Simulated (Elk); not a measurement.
An Elk run on SmCd with settings drawn from a wide range, so not all are converged; totals and levels move with the basis, and no second program has checked them. Level of theory: Elk 11.2.3 with local patches, DFT, LDA (Perdew-Zunger), all-electron APW+lo, Dirac cores, scalar-relativistic bands. Elk's input is in atomic units.

Command: `OMP_NUM_THREADS=1 elk` The run took 0.03 s on 1 thread of Arm Neoverse N1 (shared host), peak memory 0.04 GiB.

```
tasks
  0
  110
  115
  15
  195

xctype
  2

rgkmax
  8.5

gmaxvr
  18

lmaxapw
  8

lmaxo
  6

lmaxi
  2

nrmtscf
  2

nempty
  12

epspot
  1e-06

epsengy
  0.0001

maxscl
  100

swidth
  0.008

stype
  1

lradstp
  2

mixtype
  3

hmaxvr
  4

reducebf
  0.5

spinpol
  .true.

tforce
  .true.

sppath
  './'

avec
  7.12615721596 0.00000000000 0.00000000000
  0.00000000000 7.12615721596 0.00000000000
  0.00000000000 0.00000000000 7.12615721596

atoms
  2
  'Sm.in'
  1
  0.500000000000 0.500000000000 0.500000000000   0.000 0.000 -2.000
  'Cd.in'
  1
  0.000000000000 0.000000000000 0.000000000000   0.000 0.000 0.000

ngridk
  5 5 5
```

Muffin-tin radii in the species files: Sm 2.80, Cd 2.60 bohr.

The cell comes from COD entry 1524567, which wasn't checked; take it as a given geometry.

Question: What does the run give?

Answer: It refused before any iteration.
```
Error(init0): requested spin-polarised run with spin-unpolarised
 exchange-correlation functional
```
